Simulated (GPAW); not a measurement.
Runs of GPAW 26.7.0 on TaN. It takes space group Fm-3m (No. 225, cubic). Conventional cell: a = 4.423 Å, b = 4.423 Å, c = 4.423 Å, α = 90.00°, β = 90.00°, γ = 90.00°. Ta (site symmetry m-3m) is surrounded by 6 N at 2.21 Å. N (site symmetry m-3m) has 6 Ta at 2.21 Å as nearest neighbours. The cell comes from a database or a generator and needn't be the stable form of this composition.

| level | gap on the mesh (eV) | pressure (GPa) | relaxed volume (Å³/atom) |
| --- | --- | --- | --- |
| PBEsol+D4 | none | 0.0 | (a) |
| PBEsol+D3(BJ) | none | 0.0 | 10.25 |
| PBEsol | none | 0.3 | (b) |
| PBEsol+D3 | none | 0.0 | 10.29 |
| PBEsol+D3(BJ)+ATM | none | 0.0 | 10.30 |

Alike in all rows: task relaxation of cell and atoms; potentials or basis PAW data sets generated in the run's folder for this functional, pw; no spin polarisation; cell relaxed; k mesh 10 × 10 × 10; cutoff (eV) 800; smearing fermi-dirac 0.05 eV.

**Question.** Fill in the values left out.

**Answer.** (a) 10.37; (b) 10.45.

Caveats: the real-space grid changes only in steps as the cell moves; pairwise dispersion overbinds metals, which lowers pressure and volume (some runs).

A k mesh can miss the band edges, and the runs leave out spin-orbit coupling on Ta.

A gap of «none» marks a metal or a gap under the smearing width.

Time and hardware: 5 timed runs behind this (inputs of 2 atoms) took 69 s to 3 min of wall time each (median 88 s), on one thread of Arm Neoverse V1. Among them: PBEsol cell relaxation, 69 s; PBEsol+D3(BJ) cell relaxation, 87 s; PBEsol+D3 cell relaxation, 88 s; PBEsol+D4 cell relaxation, 3 min. Each time covers all that its run computed. The hosts were shared with other jobs, which can slow a run.
